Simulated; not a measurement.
Crystal: CoSn2.

```
CELL_PARAMETERS angstrom
-3.18250 3.18250 2.72850
3.18250 -3.18250 2.72850
3.18250 3.18250 -2.72850
ATOMIC_POSITIONS crystal
Sn 0.84200 0.65800 0.50000
Sn 0.34200 0.84200 0.18400
Sn 0.15800 0.34200 0.50000
Sn 0.65800 0.15800 0.81600
Co 0.75000 0.75000 0.00000
Co 0.25000 0.25000 0.00000
```

Alike in all runs: program unnamed; functional PBEsol; potentials or basis built-in PAW; cutoff 420 eV (not typed: the program's choice for these potentials); k mesh 6 × 6 × 6; occupations fermi-dirac, width 0.05 eV.

Task: Only the start or the spin constraint differs. Which run ends lowest in energy?
A. collinear spin, ferromagnetic start of up to 0.5 μB; fixed moment 1
B. collinear spin, ferromagnetic start of up to 2 μB; fixed moment 4
C. collinear spin, ferromagnetic start of up to 1 μB; fixed moment 2
D. collinear spin, program default start; fixed moment 0
E. collinear spin, ferromagnetic start of up to 2.5 μB; fixed moment 5
F. collinear spin, ferromagnetic start of up to 1.5 μB; fixed moment 3

Result: D.

```csv
start,free energy over the lowest (meV/atom),net moment (μB),site or absolute moments (μB),gap
"collinear spin, program default start; fixed moment 0",0.0,0.00,-,-
"collinear spin, ferromagnetic start of up to 4 μB; fixed moment 8",946.9,8.00,Sn +0.34; Co +2.40,-
"collinear spin, ferromagnetic start of up to 2.5 μB; fixed moment 5",308.3,5.00,Sn +0.15; Co +1.86,-
"collinear spin, ferromagnetic start of up to 1.5 μB; fixed moment 3",102.1,3.00,Sn +0.05; Co +1.32,-
"collinear spin, ferromagnetic start of up to 3 μB; fixed moment 6",480.9,6.00,Sn +0.21; Co +2.06,-
"collinear spin, ferromagnetic start of up to 0.5 μB; fixed moment 1",18.1,1.00,Sn +0.01; Co +0.46,-
"collinear spin, ferromagnetic start of up to 1 μB; fixed moment 2",53.8,2.00,Sn +0.02; Co +0.91,-
"collinear spin, ferromagnetic start of up to 2 μB; fixed moment 4",183.3,4.00,Sn +0.09; Co +1.62,-
```

All polarised runs hold their moment fixed, so the table maps the energy against it. A still lower state may exist.

Caveats: the total moment is fixed, so each spin has its own Fermi level.

Run times: 8 timed runs behind this (PBEsol single point; inputs of 6 atoms) took 20 to 40 s of wall time each (median 29 s), on 2 threads of Arm Neoverse N1. Launch command: `dft run input.yaml --threads 2 --pin off --max-ram 5632MiB --backend cpu --events-out ev --progress --plain --runs-dir out`. The hosts were shared with other jobs. The program was a development build.
